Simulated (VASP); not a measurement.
The system is LaSi3Ir.

```
CELL_PARAMETERS angstrom
-2.13900 2.13900 4.91500
2.13900 -2.13900 4.91500
2.13900 2.13900 -4.91500
ATOMIC_POSITIONS crystal
Ir 0.65530 0.65530 0.00000
La 0.00000 0.00000 0.00000
Si 0.41120 0.41120 0.00000
Si 0.26150 0.76150 0.50000
Si 0.76150 0.26150 0.50000
```

- Program: VASP 6.6.1
- Task: relaxation of cell and atoms
- Functional: PBE
- Potentials or basis: VASP PAW PBE potentials, release 64 (Ir, La, Si)
- Cutoff: 600 eV
- k mesh: 7 × 7 × 7
- Occupations: fermi-dirac, width 0.05 eV
- Spin: no spin polarisation

At the start: pressure 2.4 GPa; volume 17.99 Å³/atom.

How do energy, volume and symmetry change on relaxing?

Over 9 steps the energy falls by 3.7 meV/atom and the volume is 18.27 Å³/atom (+1.6 %); space group I4mm (No. 107, to 0.05 Å).

The path:
| step | energy change (eV) | largest force (eV/Å) | pressure (GPa) | volume (Å³) |
| --- | --- | --- | --- | --- |
| 1 | 0.0000 | 0.4509 | 2.41 | 89.95 |
| 2 | 0.0044 | 0.2359 | -3.02 | 93.51 |
| 3 | -0.0164 | 0.1150 | -0.26 | 91.59 |
| 4 | -0.0178 | 0.0549 | 0.00 | 91.37 |
| 5 | -0.0178 | 0.0448 | 0.03 | 91.34 |
| 6 | -0.0181 | 0.0243 | 0.02 | 91.34 |
| 7 | -0.0182 | 0.0328 | 0.00 | 91.34 |
| 8 | -0.0183 | 0.0179 | 0.02 | 91.34 |
| 9 | -0.0183 | 0.0061 | 0.04 | 91.35 |

Final structure:
```
Ir La Si
1.0
    -2.14843    2.14843    4.94751
     2.14843   -2.14843    4.94751
     2.14843    2.14843   -4.94751
Ir La Si
1 1 3
Direct
  0.65375 0.65375 0.00000
  0.99836 0.99836 0.00000
  0.41195 0.41195 0.00000
  0.26272 0.76272 0.50000
  0.76272 0.26272 0.50000
```

Cost: the PBE cell relaxation behind this (5 atoms in its input) took 11 min on one MPI rank of Intel Xeon Platinum 8488C (Sapphire Rapids). Command: `mpirun -np 1 vasp_std > vasp.out`. The host was shared, so the time is rough.
